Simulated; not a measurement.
# CuO (Tenorite) (Cc): a series of runs, part 2 of 2

The steps go on from the part before.

## Step 3: Band structure, PBE

Input file input.yaml:

```yaml
crystal:
  lattice:
    - [2.34465, -1.7134, 0.0]
    - [2.34465, 1.7134, 0.0]
    - [-0.8605543552, 0.0, 5.0594363927]
  atoms:
    - { symbol: Cu, position: [0.4968, 0.0032, 0.5] }
    - { symbol: Cu, position: [0.0032, 0.4968, 0.0] }
    - { symbol: O, position: [0.4056, 0.5714, 0.7537] }
    - { symbol: O, position: [0.5714, 0.4056, 0.2537] }
hamiltonian:
  xc: pbe
  pseudopotentials: { kind: paw, source: dft }
kpoints:
  mp_grid: { grid: [10, 10, 5] }
  band_path:
    path:
      - [[0.0, 0.0, 0.0], [-0.5, -0.5, 0.0], [-0.5249462874, -0.5249462874, 0.3256415493], [-0.5, -0.5, 0.5], [-0.6336780905, -0.3663219095, 0.5]]
      - [[-0.3663219095, 0.3663219095, 0.5], [0.0, 0.0, 0.5], [-0.4750537126, -0.4750537126, 0.6743584507]]
      - [[-0.5, -0.5, 0.0], [-0.6126314136, -0.3873685864, 0.0]]
      - [[-0.3873685864, 0.3873685864, 0.0], [0.0, 0.0, 0.0], [-0.5, 0.0, 0.0]]
      - [[-0.5, 0.0, 0.5], [0.0, 0.0, 0.0]]
    npoints: 14
scf:
  occupations: { method: fermi_dirac, width: 0.05 }
  n_extra_bands: 10
output:
  forces: true
  stress: true
  eigenvalues: true
  fatbands: false
```

Potentials or basis: built-in PAW earlier set.

Launch:

```console
$ dft run input.yaml --threads 2 --pin off --max-ram 5632MiB --backend cpu --events-out ev --progress --plain --runs-dir out
```

Log:

```text
Warning: RAYON_NUM_THREADS=2 ignored (pool sized by the plan → 2); use --threads N
scf.n_extra_bands = 10 over 25 filled bands (N_el = 50.0): the run solves 35 bands
Engine: dft, x86_64-unknown-linux-gnu
Pseudopotentials: kind: paw
Pseudopotential: Cu, paw, valence charge 19, recommended cutoff 700 eV (normal), Cu.paw
Pseudopotential: O, paw, valence charge 6, recommended cutoff 930 eV (normal), O.paw
Functional definition: PBE
  parameter kappa = 0.804
  parameter beta = 0.06672455060314922
  exchange = pbe_x(kappa = kappa, mu = beta*pi^2/3)
  correlation = pbe_c(beta = beta)
Crystal: 4 atoms, lattice volume = 40.651 Å³
Basis set: ecut = 930 eV, 2619 PW (Γ), exchange–correlation on 72×72×120 points (8 copies of the dense FFT grid, shifted against one another)
Bands: 35, of which v1, the nominal top of the filled ones, is band 25 counted from 1 (24 counted from 0)
Symmetry: 2 space group operations
Space group: Cc (ITA 9), of the structure as read, at distance tolerance 3.4e-5 Å
k-points: 141 of 500 (time reversal used)
Non-local potential: Cu, projectors of the file, l = 0: 3, l = 1: 3, l = 2: 3, l = 3: 1, l = 4: 1
Non-local potential: O, projectors of the file, l = 0: 2, l = 1: 2, l = 2: 1
PAW form: soft (Blöchl's): semilocal exchange-correlation on the pseudo side does not see the compensation charge
PAW one-centre angular grid: Cu, 590 points (default); XC on 64 Gauss nodes
PAW one-centre angular grid: O, 110 points (default); XC on 64 Gauss nodes
Initial density: superposition of atomic densities (chi_scale 0.1, normalization cell, long waves kept (reshape's long-wave potential 0.00 eV rms))
Initial wavefunctions: pseudopotential atomic-orbital guess
Functional: x = pbe(κ = 0.804, μ = 0.2195149727645171), c = pbe(β = 0.06672455060314922)
SCF iter   1: F=—  HF=-14382.260100 eV  |F-HF|=—  |Δ(HF+E_count)|=         —  Δρ=6.46e-2  dr2=4.69e-1  ethr=3.10e-3  ⟨swp⟩=5.4  Hψ=20103  notcnv=0  defer=39
preconditioner: auto → Kerker (q_TF=auto, 2.824 Å⁻¹)  [metal: Δε(μ)=0.005 eV  Ē_g=15.840 eV  σ=0.050 eV  W_gap=0.02  n_scr=20 (ndim 8)  ℏωp=34.0 eV  f_vac=0.000  D(μ)=2.26/eV (n_scr^D=20)]
SCF iter   2: F=—  HF=-14382.242585 eV  |F-HF|=—  |Δ(HF+E_count)|=   1.75e-2  Δρ=3.41e-2  dr2=1.14e-1  ethr=9.38e-4  ⟨swp⟩=2.0  Hψ=6932  notcnv=0  defer=459
SCF iter   3: F=—  HF=-14382.255316 eV  |F-HF|=—  |Δ(HF+E_count)|=   1.27e-2  Δρ=6.64e-3  dr2=8.06e-3  ethr=2.28e-4  ⟨swp⟩=3.5  Hψ=7675  notcnv=0  defer=459
SCF iter   4: F=—  HF=-14382.254648 eV  |F-HF|=—  |Δ(HF+E_count)|=   6.67e-4  Δρ=1.78e-3  dr2=9.05e-4  ethr=1.61e-5  ⟨swp⟩=2.1  Hψ=8592  notcnv=0  defer=459
SCF iter   5: F=—  HF=-14382.255199 eV  |F-HF|=—  |Δ(HF+E_count)|=   5.50e-4  Δρ=4.37e-4  dr2=7.68e-5  ethr=1.81e-6  ⟨swp⟩=2.4  Hψ=6467  notcnv=0  defer=459
SCF iter   6: F=—  HF=-14382.255241 eV  |F-HF|=—  |Δ(HF+E_count)|=   4.23e-5  Δρ=1.09e-4  dr2=4.37e-6  ethr=1.54e-7  ⟨swp⟩=2.3  Hψ=6516  notcnv=0  defer=459
SCF iter   7: F=—  HF=-14382.255242 eV  |F-HF|=—  |Δ(HF+E_count)|=   1.60e-6  Δρ=2.61e-5  dr2=1.76e-7  ethr=8.75e-9  ⟨swp⟩=2.0  Hψ=6517  notcnv=0  defer=459
SCF iter   8: F=-14382.255243 eV  HF=-14382.255243 eV  |F-HF|=6.16e-9  |Δ(HF+E_count)|=   8.84e-8  Δρ=7.54e-6  dr2=1.58e-8  ethr=2.00e-10  ⟨swp⟩=9.3  Hψ=25712  notcnv=0
SCF 1 converged in 8 iterations: F = -14382.255243 eV  dr2 = 1.58e-8
NSCF: frozen V_eff on 145 k-points
SCF converged after 8 iterations
Free energy (F): -14382.255243 eV
Harris-Foulkes:  -14382.255243 eV  (|F-HF|=6.16e-9)
Internal energy: -14382.236096 eV  (E = F + TS)
E sigma→0 (E₀):  -14382.245669 eV
Entropy (-TS):   -0.019147 eV (-4.787 meV/atom)
Fermi energy:    12.398922 eV
--- Per-component energies (eV) ---
  E_band       = -846.544424
  E_kinetic    = 1591.027817
  E_local      = -10596.160264  (includes V_loc(G=0)·N_el)
  E_nonlocal   = 1141.602749
  E_hartree    = 3845.518534
  E_xc         = -439.425056
  E_vxc        = -569.857229  (∫ρ·V_xc dr)
  E_paw        = -3167.962772  (= ΣΔE_a)
  E_vpaw       = -104.199461  (= ΣTr[D̂ρ^β])
  E_aug_tail   = 0.000273  (compensation charges beyond the density's cutoff)
  E_ewald      = -6756.837377
  E_smearing   = -0.019147  (= −TS)
  E_closure    = 0.000000  (closes the sum)
  Σ components = -14382.255243   (vs F -14382.255243, Δ=0.00e0)
--- Forces (eV/Å), atoms counted from 1 ---
  atom   1  Cu    -0.63039533    -0.34771924     0.24416051
  atom   2  Cu    -0.63039533     0.34771924     0.24416051
  atom   3  O      0.63038141    -0.30556750    -0.24415486
  atom   4  O      0.63038141     0.30556750    -0.24415486
  max |Σ_I F_I| component: 2.78e-5 eV/Å
--- Stress (GPa, compression-positive) ---
        5.452708       0.000000      -1.755738
        0.000000       6.618827       0.000000
       -1.755734       0.000000       4.910635
  P = ⅓ Tr σ = 5.6607 GPa (56.607 kbar)
--- Band table (eV; the first three rows and the last of 141) ---
  k-point 0: bands = ["-100.1856", "-100.1849", "-57.7144", "-57.7142", "-57.6883", "-57.6793", "-57.2795", "-57.2790", "-7.5557", "-6.2357", "4.2249", "6.8341", "7.1949", "9.0062", "9.0815", "9.1514", "9.3471", "9.6274", "9.7057", "9.8780", "10.0823", "10.1885", "10.2699", "10.7509", "12.6092", "13.3149", "14.0721", "18.3943", "20.5037", "25.7013", "28.0232", "28.7307", "29.1207", "29.4152", "30.4750"]
  k-point 1: bands = ["-100.1855", "-100.1850", "-57.7144", "-57.7142", "-57.6874", "-57.6802", "-57.2794", "-57.2790", "-7.4490", "-6.3869", "4.5985", "6.9184", "7.2146", "8.3768", "8.7675", "8.8402", "9.4225", "9.5839", "9.8730", "9.9422", "10.1380", "10.3190", "10.5587", "10.6531", "12.5776", "13.1678", "14.6063", "17.8298", "21.3469", "25.7372", "27.5021", "27.5867", "29.2427", "29.6490", "30.8936"]
  k-point 2: bands = ["-100.1853", "-100.1851", "-57.7143", "-57.7142", "-57.6852", "-57.6824", "-57.2793", "-57.2792", "-7.1540", "-6.7518", "5.6020", "6.8918", "7.1369", "7.3991", "8.3613", "8.4033", "9.5905", "9.6739", "9.9776", "10.0074", "10.1001", "10.2924", "10.8005", "10.9187", "12.5498", "12.8136", "15.7095", "16.8355", "23.0573", "24.9951", "26.5018", "26.9135", "29.4415", "29.7093", "30.8031"]
  k-point 140: bands = ["-100.1839", "-100.1838", "-57.7279", "-57.7268", "-57.6837", "-57.6819", "-57.2879", "-57.2870", "-6.1687", "-6.0606", "5.5437", "6.0423", "6.7287", "6.7989", "7.2144", "7.6005", "9.5619", "9.8505", "10.1422", "10.1619", "10.6645", "10.6755", "11.0620", "11.1556", "11.7182", "12.3630", "17.0214", "18.1768", "21.0055", "21.6853", "25.1127", "25.2274", "28.0451", "28.2072", "28.4738"]
```

Run time: 25 s. Hardware: 2 threads of Intel Xeon 6975P-C (Granite Rapids), shared host; peak memory 0.79 GiB.

What came out:

| Quantity | Value |
| --- | --- |
| Free energy | -14382.2552 eV |
| Pressure | 5.7 GPa |
| Largest force | 0.760 eV/Å |
| Band gap on the k mesh | none (metal or under the smearing width) |

Forces on the atoms (eV/Å):
```
Cu  -0.630 -0.348  0.244
Cu  -0.630  0.348  0.244
O    0.630 -0.306 -0.244
O    0.630  0.306 -0.244
```

Levels at the corners of the path, in eV from the Fermi level:
```csv
point,band 22,band 23,band 24,band 25,band 26,band 27,band 28,band 29
Γ,-2.21,-2.13,-1.65,0.21,0.92,1.67,6.00,8.10
Y,-2.11,-1.66,-1.22,-0.65,1.06,3.33,7.00,8.50
F,-1.84,-1.33,-1.32,-0.65,0.19,4.21,6.11,8.66
L,-1.65,-1.30,-1.30,-0.41,-0.41,5.18,5.18,8.95
I,-1.80,-1.48,-1.48,-0.28,-0.28,5.82,5.82,9.04
I1,-1.80,-1.48,-1.48,-0.28,-0.28,5.82,5.82,9.04
Z,-2.23,-1.48,-1.48,0.25,0.25,3.89,3.89,11.64
F1,-1.84,-1.33,-1.32,-0.65,0.19,4.21,6.11,8.66
Y,-2.11,-1.66,-1.22,-0.65,1.06,3.33,7.00,8.50
X1,-2.00,-1.40,-1.33,-1.28,0.89,4.84,7.15,7.64
X,-2.00,-1.40,-1.33,-1.28,0.89,4.84,7.15,7.64
Γ,-2.21,-2.13,-1.65,0.21,0.92,1.67,6.00,8.10
N,-1.59,-1.49,-1.40,-0.03,0.29,4.85,6.26,6.90
M,-2.14,-1.72,-1.60,-0.09,0.73,5.09,6.47,8.05
Γ,-2.21,-2.13,-1.65,0.21,0.92,1.67,6.00,8.10
```

Caveat: the run has no spin polarisation; semilocal functionals often make such compounds metallic where correlation or magnetic order opens a gap, which also shifts bond lengths.

## Step 4: Band structure, PBE

input.yaml: that of step 3 with these lines changed.

```diff
@@ -12,3 +12,3 @@
   xc: pbe
-  pseudopotentials: { kind: paw, source: dft }
+  pseudopotentials: { kind: nc }
 kpoints:
@@ -30,2 +30,2 @@
   eigenvalues: true
-  fatbands: false
+  fatbands: true
```

Potentials or basis: NC.

Launch:

```console
$ dft run input.yaml --threads 2 --pin off --max-ram 5632MiB --backend cpu --events-out ev --progress --plain --runs-dir out
```

Wall time 34 s (2 threads of Intel Xeon 6975P-C (Granite Rapids), shared host); peak memory 0.77 GiB.

It converged, with:

```yaml
Free_energy: -11252.8443 eV
Pressure: 5.7 GPa
Largest_force: 0.766 eV/Å
Band_gap_on_the_k_mesh: none (metal or under the smearing width)
```

Forces on the atoms (eV/Å):
```
Cu  -0.635 -0.351  0.246
Cu  -0.635  0.351  0.246
O    0.635 -0.298 -0.246
O    0.635  0.298 -0.246
```

Stress tensor (GPa, compression positive):
```
 5.49  0.00 -1.69
 0.00  6.66  0.00
-1.69  0.00  5.04
```

Levels at the corners of the path, in eV from the Fermi level:
```csv
point,band 22,band 23,band 24,band 25,band 26,band 27,band 28,band 29
Γ,-2.15,-2.07,-1.59,0.22,0.91,1.69,6.03,8.12
Y,-2.05,-1.66,-1.14,-0.60,1.06,3.37,7.03,8.54
F,-1.78,-1.30,-1.25,-0.63,0.19,4.26,6.14,8.70
L,-1.60,-1.23,-1.23,-0.42,-0.42,5.22,5.22,8.98
I,-1.74,-1.41,-1.41,-0.28,-0.28,5.85,5.85,9.06
I1,-1.74,-1.41,-1.41,-0.28,-0.28,5.85,5.85,9.06
Z,-2.17,-1.43,-1.43,0.24,0.24,3.91,3.91,11.67
F1,-1.78,-1.30,-1.25,-0.63,0.19,4.26,6.14,8.70
Y,-2.05,-1.66,-1.14,-0.60,1.06,3.37,7.03,8.54
X1,-1.94,-1.38,-1.29,-1.21,0.88,4.87,7.19,7.67
X,-1.94,-1.38,-1.29,-1.21,0.88,4.87,7.19,7.67
Γ,-2.15,-2.07,-1.59,0.22,0.91,1.69,6.03,8.12
N,-1.53,-1.44,-1.33,-0.04,0.28,4.88,6.29,6.92
M,-2.08,-1.67,-1.53,-0.08,0.73,5.12,6.49,8.08
Γ,-2.15,-2.07,-1.59,0.22,0.91,1.69,6.03,8.12
```

Caveat: the run has no spin polarisation; semilocal functionals often make such compounds metallic where correlation or magnetic order opens a gap, which also shifts bond lengths.

## Step 5: Summary

| potentials or basis | cutoff (eV) | gap on the mesh (eV) | pressure (GPa) | largest force (eV/Å) |
| --- | --- | --- | --- | --- |
| PseudoDojo stringent (PBE files) | 1415 | none | 5.5 | 0.76 |
| built-in PAW earlier set | 930 | none | 5.7 | 0.76 |
| NC | 1252 | none | 5.7 | 0.77 |

Alike in all rows: task band structure; level PBE; no spin polarisation; cell as given; k mesh 10 × 10 × 5; smearing fermi-dirac 0.05 eV.

Caveats: the run has no spin polarisation; semilocal functionals often make such compounds metallic where correlation or magnetic order opens a gap, which also shifts bond lengths.

Total energies depend on the potentials used, so only differences within one code and one set of settings carry meaning.
